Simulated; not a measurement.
## MnI2: the effect of screening

The system is MnI2.

```
I Mn
1.0
     4.16000    0.00000    0.00000
    -2.08000    3.60267    0.00000
     0.00000    0.00000    6.82000
I Mn
2 1
Direct
  0.66667 0.33333 0.75000
  0.33333 0.66667 0.25000
  0.00000 0.00000 0.00000
```

Alike in all runs:

| Item | Value |
| --- | --- |
| Program | unnamed code |
| Task | single point |
| Functional | HSE06 form with a typed share of exact exchange |
| Potentials or basis | built-in PAW |
| Cutoff | 420 eV (not typed: the program's choice for these potentials) |
| k mesh | 4 × 4 × 2 |
| Occupations | fermi-dirac, width 0.05 eV |
| Spin | collinear spin, ferromagnetic start |
| Starting moments | [0.0, 0.0, 4.0] μB |
| Screening (1/Å) | 0.3 |
| Share of exact exchange | 0.25 |

**Question.** One run gave: gap on the mesh 3.23 eV; largest force 0.36 eV/Å. Which screening did it use?
A. 0.1
B. 0.3
C. 0.15
D. 0.2

**Answer.** D.

```tsv
screening	gap on the mesh (eV)	largest force (eV/Å)
0.1	3.56	0.37
0.15	3.38	0.37
0.2	3.23	0.36
0.3	2.98	0.35
```

Caveats: all runs use coarse meshes; the magnetic or orbital state may not be the lowest; spin-orbit coupling is left out, which moves the levels of the heavy elements; the cell's inner coordinates are idealised or old, which leaves forces on the atoms; the PAW data sets come from PBE, with cores solved anew for the run's functional, which leaves a small shift of forces and pressure.

A k mesh can miss the band edges.

Cost: 4 timed runs behind this (inputs of 3 atoms) needed 53 to 62 s of wall time each, on 2 threads of Intel Xeon Platinum 8259CL (Skylake/Cascade Lake). Launch command: `dft run input.yaml --threads 2 --pin off --max-ram 5632MiB --backend cpu --events-out ev --progress --plain --runs-dir out`. The hosts were shared with other jobs. The program was a development build.
